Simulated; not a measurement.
The system is BN.

```
N B
1.0
     1.25112    0.72234    3.37293
    -1.25112    0.72234    3.37293
     0.00000   -1.44467    3.37293
N B
1 1
Direct
  0.66724 0.66724 0.66724
  0.00033 0.00033 0.00033
```

The cell is a database's computed one.

```yaml
Program: an electronic-structure code
Task: relaxation of cell and atoms
Functional: PBE
Potentials_or_basis: built-in PAW
Cutoff: "420 eV (not typed: the program's choice for these potentials)"
k_mesh: 12 × 12 × 12
Occupations: fermi-dirac, width 0.05 eV
Spin: no spin polarisation
```

At the start: volume 9.14 Å³/atom.

Task: Where does the relaxation end?

Result: It ends after 25 steps and the volume is 11.42 Å³/atom (+24.9 %); space group R3m (No. 160, to 0.05 Å).

Step by step:
```
step  energy change (eV)  largest force (eV/Å)  volume (Å³)
   1              0.0000                0.0030        18.29
   2             -0.0054                0.0079        19.09
   3             -0.0050                0.0056        19.54
   4             -0.0049                0.0020        19.55
   5             -0.0136                0.0022        19.55
   6             -0.0140                0.0005        20.05
   7             -0.0128                0.0102        20.53
   8             -0.0126                0.0004        20.58
   9             -0.0188                0.0006        20.58
  10             -0.0181                0.0001        21.03
  11             -0.0170                0.0002        21.32
  12             -0.0207                0.0004        21.32
  13             -0.0197                0.0002        21.70
  14             -0.0192                0.0001        21.84
  15             -0.0214                0.0001        21.84
  16             -0.0209                0.0001        22.05
  17             -0.0203                0.0000        22.22
  18             -0.0218                0.0000        22.22
  19             -0.0211                0.0001        22.46
  20             -0.0209                0.0001        22.50
  21             -0.0220                0.0000        22.50
  22             -0.0214                0.0004        22.69
  23             -0.0220                0.0003        22.69
  24             -0.0216                0.0002        22.84
  25             -0.0221                0.0002        22.84
```

Final structure:
```xyz
2
Lattice="1.2561 0.7252 4.1793 -1.2561 0.7252 4.1793 0.0000 -1.4504 4.1793" Properties=species:S:1:pos:R:3 pbc="T T T"
N     0.0000    0.0000    8.3643
B     0.0000    0.0000    0.0056
```

Caveat: the volume moved by over 15 %; the plane-wave basis is chosen anew once the cell has moved, so the energies of steps on either side of that aren't comparable; the pressure holds a Pulay correction of +0.5 GPa for the finite cutoff.

Cost: a run of the PBE cell relaxation behind this (2 atoms in its input) took 59 s of wall time on 2 threads of Arm Neoverse V2, with a peak memory of 0.34 GiB. Command: `dft run input.yaml --threads 2 --pin off --max-ram 5632MiB --backend cpu --events-out ev --progress --plain --runs-dir out`. The host was shared with other jobs. The program was a development build.
